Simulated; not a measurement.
Superlattices of relaxed bulk Mo (Im-3m, 15.78 Å³/atom, gap on the mesh 0.00 eV) and W in the same structure; m/n counts planes of the exchanged element, first for Mo. Cell and atoms are relaxed, and the formation energy counts from both relaxed end members.

The calculation used DFT PBE, scalar-relativistic, plane waves, PAW.

Plane waves to 420 eV, a k mesh through Γ of 12×12×6 on the computed 9-atom cell and Gaussian smearing (0.10 eV); no spin polarisation.

Start (4/5 along [111]):

```yaml
crystal:
  lattice:
    - [4.48781, 0.00000, 0.00000]
    - [-2.24390, 3.88656, 0.00000]
    - [0.00000, 0.00000, 8.24463]
  atoms:
    - { symbol: Mo, position: [0.00000, 0.00000, 0.00000] }
    - { symbol: Mo, position: [0.66667, 0.33333, 0.22222] }
    - { symbol: Mo, position: [0.33333, 0.66667, 0.11111] }
    - { symbol: Mo, position: [0.00000, 0.00000, 0.33333] }
    - { symbol: W, position: [0.66667, 0.33333, 0.55556] }
    - { symbol: W, position: [0.33333, 0.66667, 0.44444] }
    - { symbol: W, position: [0.00000, 0.00000, 0.66667] }
    - { symbol: W, position: [0.66667, 0.33333, 0.88889] }
    - { symbol: W, position: [0.33333, 0.66667, 0.77778] }
```

Task: What does the relaxation give?

Result: The free energy falls by 0 meV/atom.

- formation energy (meV/atom): -1.9
- volume (Å³/atom): 15.98
- gap on the mesh (eV): 0

Relaxed structure:
```yaml
crystal:
  lattice:
    - [4.48757, 0.00000, 0.00000]
    - [-2.24379, 3.88635, 0.00000]
    - [0.00000, 0.00000, 8.24825]
  atoms:
    - { symbol: Mo, position: [0.00000, 0.00000, 0.00064] }
    - { symbol: Mo, position: [0.66667, 0.33333, 0.22216] }
    - { symbol: Mo, position: [0.33333, 0.66667, 0.11117] }
    - { symbol: Mo, position: [0.00000, 0.00000, 0.33269] }
    - { symbol: W, position: [0.66667, 0.33333, 0.55528] }
    - { symbol: W, position: [0.33333, 0.66667, 0.44338] }
    - { symbol: W, position: [0.00000, 0.00000, 0.66667] }
    - { symbol: W, position: [0.66667, 0.33333, 0.88995] }
    - { symbol: W, position: [0.33333, 0.66667, 0.77805] }
```

Spin-orbit coupling is left out, which matters for the bands of heavy elements.

Small energy differences in metals hang on the k mesh (about 10 mJ/m² or 1 to 2 meV/atom on the mesh of the relaxation).

The run took 83 s on 2 threads of Intel(R) Xeon(R) 6975P-C (Granite Rapids) (shared host), peak memory 1.1 GiB.